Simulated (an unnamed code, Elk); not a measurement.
unnamed-code LAPW against Elk on ZnAg

```
CELL_PARAMETERS angstrom
3.15600 0.00000 0.00000
0.00000 3.15600 0.00000
0.00000 0.00000 3.15600
ATOMIC_POSITIONS crystal
Zn 0.50000 0.50000 0.50000
Ag 0.00000 0.00000 0.00000
```

Atoms are numbered in the order listed.

The conventional cell has a = 3.156 Å, b = 3.156 Å, c = 3.156 Å, α = 90.00°, β = 90.00°, γ = 90.00°. Zn (atom 1) is surrounded by 8 Ag at 2.73 Å. Ag (atom 2) is surrounded by 8 Zn at 2.73 Å.

The cell is COD entry 9008800, as deposited and not checked against the literature; nothing was relaxed.

Levels of theory: DFT, PBE, all-electron LAPW, scalar-relativistic (unnamed code); DFT, PBE, all-electron APW+lo, Dirac cores, scalar-relativistic bands (Elk 11.2.3 with local patches).

For LAPW: a Γ-centred 12×12×12 k mesh, Fermi–Dirac smearing of 0.03 eV, basis error target 0.25 meV/atom, no spin polarisation. Elk uses a Γ-centred 9×9×9 k mesh, Fermi–Dirac smearing of 0.0816 eV, R·Kmax = 8 on the mean sphere radius, lmax = 10.

Levels are in eV from the Fermi level of each run, named by the unnamed code's filling and matched by band index.

(1) Give the gap or its absence and band levels at some symmetry points as each program finds them.

(2) How closely do the listed levels (all under 8 eV) agree, and where least?

Answers

(1) Gap: none: with an odd electron count and no spin polarisation the bands can't all be full, a metal in this set-up (spin order or a larger cell could open a gap).
```
                                         quantity  unnamed    Elk  difference
third level below zero at X (0.000, 0.500, 0.000)  -5.093  -5.188      -0.095
  highest filled level at X (0.000, 0.500, 0.000)  -2.584  -2.682      -0.098
third level below zero at Γ (0.000, 0.000, 0.000)  -4.287  -4.383      -0.096
    lowest empty level at Γ (0.000, 0.000, 0.000)   5.366   5.282      -0.084
third level below zero at M (0.500, 0.500, 0.000)  -3.932  -4.024      -0.092
  highest filled level at M (0.500, 0.500, 0.000)  -1.577  -1.688      -0.111
    lowest empty level at M (0.500, 0.500, 0.000)   1.439   1.339      -0.100
```

(2) On average within 96 meV; the largest difference is 111 meV, for the highest filled level at M (0.500, 0.500, 0.000). Mesh, smearing or basis can differ between the runs, so the differences give a measure of numerical error and don't rank the programs.

Wall-clock with 2 atoms in the input: unnamed code, 16 s, on one thread (processor not recorded). The unnamed code was a development build.
